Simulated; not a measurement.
Property card for TaSe2

Method: DFT PBE+D3(BJ), scalar-relativistic, plane waves, PAW.

Cutoff 420 eV; k points 15×15×8 on the computed 3-atom cell (Γ-centred); Gaussian smearing, width 0.10 eV; no spin polarisation.

The structure is relaxed at this level of theory with its symmetry kept.

```cif
data_structure
_symmetry_space_group_name_H-M 'P-3m1'
_symmetry_Int_Tables_number 164
_cell_length_a 3.4402
_cell_length_b 3.4402
_cell_length_c 6.1460
_cell_angle_alpha 90.000
_cell_angle_beta 90.000
_cell_angle_gamma 120.000
_cell_volume 62.99
loop_
_atom_site_label
_atom_site_type_symbol
_atom_site_symmetry_multiplicity
_atom_site_Wyckoff_symbol
_atom_site_fract_x
_atom_site_fract_y
_atom_site_fract_z
_atom_site_occupancy
Ta1 Ta 1 a 0.00000 0.00000 0.00000 1
Se1 Se 2 d 0.66667 0.33333 0.72863 1
```

```
Space group                                       : P-3m1 (No. 164)
Volume per atom                                   : 141.7 bohr³
Kohn–Sham band gap                                : none (metal)
Density of states at the Fermi level              : 1.48 states/eV per cell
Löwdin character within 0.5 eV of the Fermi level : Ta 5d 67 %, Se 4p 29 %
Bader charges (e)                                 : Ta (1 in the cell) 1.56, Se (2 in the cell) -0.78
```

Spin-orbit coupling is left out, which matters for the bands of heavy elements. Spin polarisation was left out, and a magnetic state may lie lower.

Wall times with 3 atoms in the input, where recorded: PBE+D3(BJ) cell relaxation, 38 s; PBE+D3(BJ) single point, 91 s; PBE+D3(BJ) fixed-volume relaxation (7 runs), 84 s to 1.7 min each. They ran on one thread of Arm Neoverse V1. The times give a sense of scale, and aren't a controlled comparison. The hosts were shared with other jobs. The program was a development build.
